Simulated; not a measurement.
The system is SbAs.

```xyz
2
Lattice="2.0327 1.1736 3.7166 -2.0327 1.1736 3.7166 0.0000 -2.3472 3.7166" Properties=species:S:1:pos:R:3 pbc="T T T"
Sb    0.0000    0.0000    8.5954
As    0.0000    0.0000    2.5544
```

The cell is a database's computed one.

| Item | Value |
| --- | --- |
| Program | unnamed code |
| Task | relaxation of cell and atoms |
| Functional | HSEsol |
| Potentials or basis | built-in PAW |
| Cutoff | 420 eV (not typed: the program's choice for these potentials) |
| k mesh | 4 × 4 × 4 |
| Occupations | fermi-dirac, width 0.05 eV |
| Spin | no spin polarisation |

At the start: volume 26.60 Å³/atom.

Q: How do energy, volume and symmetry change on relaxing?

A: It ends after 6 steps and the volume is 25.10 Å³/atom (-5.6 %); space group R3m (No. 160, to 0.05 Å).

Step by step:
| step | energy change (eV) | largest force (eV/Å) | volume (Å³) |
| --- | --- | --- | --- |
| 1 | 0.0000 | 0.4089 | 53.20 |
| 2 | -0.0123 | 0.6715 | 49.62 |
| 3 | -0.0422 | 0.0624 | 49.48 |
| 4 | -0.0432 | 0.0024 | 50.71 |
| 5 | -0.0443 | 0.0009 | 50.20 |
| 6 | -0.0436 | 0.0008 | 50.20 |

Final structure:
```
Sb As
1.0
     2.03050    1.17231    3.51520
    -2.03050    1.17231    3.51520
     0.00000   -2.34462    3.51520
Sb As
1 1
Direct
  0.77094 0.77094 0.77094
  0.22907 0.22907 0.22907
```

Caveat: the k mesh is coarse (spacing up to 0.47 Å⁻¹), so the values aren't converged, least of all with exact exchange; the plane-wave basis is chosen anew once the cell has moved, so the energies of steps on either side of that aren't comparable; the PAW data sets come from PBE, with cores solved anew for the run's functional, which leaves a small shift of forces and pressure.

Timing: the HSEsol cell relaxation behind this (2 atoms in its input) took 3.4 min of wall time on 2 threads of Intel Xeon at 2.5 GHz (Skylake/Cascade Lake), with a peak memory of 0.9 GiB. Launch command: `dft run input.yaml --threads 2 --pin off --max-ram 5632MiB --backend cpu --events-out ev --progress --plain --runs-dir out`. The host was shared, and the program was a development build.
